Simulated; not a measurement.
Property card for MnPd

All numbers below come from an electronic-structure code, DFT PBE, scalar-relativistic, plane waves, PAW.

Settings: cutoff 420 eV, Γ-centred mesh 14×14×12 on the computed 2-atom cell, Gaussian smearing of 0.10 eV; collinear spin from starting moments 4.34 0.4 μB.

The structure is relaxed at this level of theory with its symmetry kept. Whether it is the stable form of this composition wasn't checked.

Space group P4/mmm (No. 123). a = 3.011 Å, b = 3.011 Å, c = 3.349 Å, α = 90.00°, β = 90.00°, γ = 90.00°
```
atom site symmetry x y z
  Mn    1a     4/mmm  0.0000  0.0000  0.0000
  Pd    1d     4/mmm  0.5000  0.5000  0.5000
```

| Quantity | Value |
| --- | --- |
| Space group | P4/mmm (No. 123) |
| Volume per atom | 15.18 Å³ |
| Formation energy from the elements' standard states (uncorrected) | -0.157 eV/atom |
| Kohn–Sham band gap | none (metal) |
| Density of states at the Fermi level | 0.80 states/eV per cell |
| Bader charges (e) | Mn (1 in the cell) 0.74, Pd (1 in the cell) -0.74 |
| Total moment | 4.43 μB per cell |
| Site moments (μB; atoms counted from 1 over the whole cell) | Mn (atom 1) 3.95, Pd (atom 2) 0.36 |

Only parallel moments were tried here.

Only this magnetic start was tried.

Cost: 1 run of about 2.3 core-minutes, on Intel Xeon Processor @ 2.50GHz (Skylake/Cascade Lake) (shared hosts).